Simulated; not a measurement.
**Li3PS4: field gradients at two levels of theory**

Cell: a computed structure from the Materials Project (it need not be an observed phase).

Space group Pnma (No. 62); a = 13.3479, b = 7.8625, c = 6.1114 Å.

```csv
site,Wyckoff,site symmetry,x,y,z
Li1,8d,1,0.8413,0.5046,0.7036
Li9,4c,.m.,0.5713,0.2500,0.7813
P,4c,.m.,0.5936,0.7500,0.6929
S17,4c,.m.,0.4035,0.2500,0.6427
S18,8d,1,0.6653,0.9635,0.8009
S27,4c,.m.,0.4489,0.7500,0.7982
```

One atom of each set is listed.

First run. Level of theory: DFT, PBE, plane waves and PAW, scalar-relativistic, 420 eV cutoff, Γ-centred 2×4×5 k-points, Fermi–Dirac smearing 0.02 eV.

```
site  V_zz (10²¹ V/m²)     η
 Li1            -0.047  0.50
 Li9             0.072  0.40
   P             -0.24  0.52
 S17             19.80  0.04
 S18             19.86  0.05
 S27             19.82  0.07
```

Second run. The same atoms and settings, except that the functional is r2SCAN and the cutoff is 500 eV.

Q: What does the second run give?

A: 

| site | V_zz | η | change of V_zz |
| --- | --- | --- | --- |
| Li1 | -0.047 | 0.37 | 0.00 |
| Li9 | 0.065 | 0.47 | -0.01 |
| P | -0.25 | 0.45 | -0.01 |
| S17 | 19.84 | 0.04 | +0.04 |
| S18 | 19.91 | 0.04 | +0.05 |
| S27 | 19.81 | 0.07 | -0.01 |

The largest change of V_zz is on S18, from 19.86 to 19.91.

With these PAW files V_zz is typically within 2 to 3 % of all-electron values, but misses above 10 % occur on Li.
For the first run: The largest force is 0.4 eV/Å, so the atoms aren't at the calculated equilibrium and relaxing them would move these values.

Time and hardware: of two timed runs behind this (inputs of 32 atoms), the shorter took 63 s of wall time and the longer 1.8 min, on one thread of Intel Xeon 6975P-C (Granite Rapids). Launch command: `dft run input.yaml --threads 1 --pin off --max-ram 2560MiB --backend cpu --events-out ev --progress --plain --runs-dir out`. The hosts were shared with other jobs. The program was a development build.
